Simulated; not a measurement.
The system is TiPd.

```
CELL_PARAMETERS angstrom
3.18000 0.00000 0.00000
0.00000 3.18000 0.00000
0.00000 0.00000 3.18000
ATOMIC_POSITIONS crystal
Pd 0.00000 0.00000 0.00000
Ti 0.50000 0.50000 0.50000
```

- Program: an electronic-structure code
- Task: relaxation of cell and atoms
- Functional: LDA
- Potentials or basis: built-in PAW
- Cutoff: 420 eV (not typed: the program's choice for these potentials)
- k mesh: 8 × 8 × 8
- Occupations: fermi-dirac, width 0.05 eV
- Spin: no spin polarisation

At the start: volume 16.08 Å³/atom.

Q: How do energy, volume and symmetry change on relaxing?

A: It ends after 5 steps and the volume is 14.93 Å³/atom (-7.1 %); space group Pm-3m (No. 221, to 0.05 Å).

Step by step:
```
step  energy change (eV)  largest force (eV/Å)  volume (Å³)
   1              0.0000                0.0000        32.16
   2             -0.0868                0.0000        30.16
   3             -0.0885                0.0000        29.83
   4             -0.0885                0.0000        29.87
   5             -0.0880                0.0000        29.87
```

Final structure:
```
Pd Ti
1.0
     3.10271    0.00000    0.00000
     0.00000    3.10271    0.00000
     0.00000    0.00000    3.10271
Pd Ti
1 1
Direct
  0.00000 0.00000 0.00000
  0.50000 0.50000 0.50000
```

Caveat: the plane-wave basis is chosen anew once the cell has moved, so the energies of steps on either side of that aren't comparable; the PAW data sets come from PBE, with cores solved anew for the run's functional, which leaves a small shift of forces and pressure.

Run time: the LDA cell relaxation behind this (2 atoms in its input) took 1.5 s of wall time on 2 threads of AMD EPYC 9R45 (Zen 5), with a peak memory of 0.36 GiB. Command: `dft run input.yaml --threads 2 --pin off --max-ram 5632MiB --backend cpu --events-out ev --progress --plain --runs-dir out`. The host was shared with other jobs. The program was a development build.
